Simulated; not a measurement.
**One structure, 4 elements: LiBr, KBr, RbBr, CsBr**

Plane-wave DFT with scalar-relativistic PAW potentials, cutoff 420 eV, Γ-centred meshes chosen by cell and gap, Gaussian smearing with energies taken to zero width. Every cell was relaxed (cell and atoms) in a run of its own, within the symmetry of its start. Functional: PBE.

All members share space group Fm-3m and the same sites; only the element on one set of sites changes (Li, K, Rb, Cs). Members needn't be the stable form of their composition. Energies over the elements, where given, are against the elements' standard states in the same functional (H₂, N₂, O₂ and halogens uncorrected, Hg as a solid). The first member:

Space group Fm-3m (No. 225). a = 5.509 Å, b = 5.509 Å, c = 5.509 Å, α = 90.00°, β = 90.00°, γ = 90.00°
```tsv
atom	site	symmetry	x	y	z
Li	4a	m-3m	0.0000	0.0000	0.0000
Br	4b	m-3m	0.5000	0.0000	0.0000
```

How do size, gap and binding change down the group?

| compound | V (Å³/atom) | a (Å) | gap on mesh (eV) | energy over elements (eV/atom) |
| --- | --- | --- | --- | --- |
| LiBr | 20.90 | 5.509 | 4.92 | -1.546 |
| KBr | 37.59 | 6.700 | 4.32 | -1.769 |
| RbBr | 43.11 | 7.013 | 4.20 | -1.770 |
| CsBr | 50.01 | 7.369 | 4.29 | -1.809 |

Over the series the volume grows at each step down the group; the gap has no steady trend; binding against the elements strengthens.

Spin-orbit coupling is left out, which matters for the bands of heavy elements.

Time and hardware: 9 timed runs behind this took 1.1 to 11 s of wall time each (median 4.4 s), on 1 to 8 threads of various Arm Neoverse and Intel Xeon processors (where recorded). Some hosts were shared, so the times are rough. The program was a development build.
